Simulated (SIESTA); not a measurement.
The system is Cr.

```xyz
2
Lattice="2.7140 0.0000 0.0000 -1.3570 2.3504 0.0000 0.0000 0.0000 4.4100" Properties=species:S:1:pos:R:3 pbc="T T T"
Cr    1.3570    0.7835    3.3075
Cr    0.0000    1.5669    1.1025
```

This isn't the form of Cr at room conditions, which is bcc.

- Program: SIESTA 5.4.2
- Task: single point
- Functional: PBEsol
- Potentials or basis: PseudoDojo 0.4 standard (PBEsol files)
- Basis: DZP (energy shift 0.003 Ry; two zetas on semicore shells)
- Grid cutoff: 800 Ry
- Energy shift: 0.003 Ry
- k mesh: 11 × 11 × 6
- Occupations: fermi-dirac, width 0.05 eV
- Spin: collinear spin, ferromagnetic start
- Starting moments: [3.0, 3.0] μB

On this cell: pressure -33.2 GPa; largest force under 0.003 eV/Å; net moment 1.89 μB per cell; site moments Cr +0.94 μB; band gap on the k mesh none (metal or under the smearing width).

The same run follows on a disturbed copy (atoms moved at random, drawn with an rms of 0.05 Å):

```
Cr
1.0
     2.71400    0.00000    0.00000
    -1.35700    2.35039    0.00000
     0.00000    0.00000    4.41000
Cr
2
Direct
  0.67792 0.33401 0.74410
  0.33027 0.66015 0.25463
```

Problem. What does the disturbed cell give?

Solution. The energy (extrapolated to zero smearing) moves by +0.5 meV/atom; pressure -32.8 GPa; largest force 0.097 eV/Å; net moment 1.97 μB per cell; site moments Cr +0.98 μB; band gap on the k mesh none (metal or under the smearing width).

Forces on the atoms (eV/Å):
```
Cr   0.032  0.018  0.090
Cr  -0.032 -0.019 -0.090
```

Stress tensor (GPa, compression positive):
```
-33.55   0.51   0.01
  0.51 -34.15   0.01
  0.01   0.01 -30.74
```

Caveats: the basis of atomic orbitals isn't converged, which shifts pressures, moduli and gaps; the pressure on the cell as given is tens of GPa (some runs); the cell as given lies far from equilibrium (some runs).

Timing: of two timed runs behind this (PBEsol single point; inputs of 2 atoms), the shorter took 6.2 min of wall time and the longer 7.3 min, on one thread of Arm Neoverse V1. Launch command of the longer: `siesta Cr.fdf > Cr.out 2>&1`. The hosts were shared with other jobs.
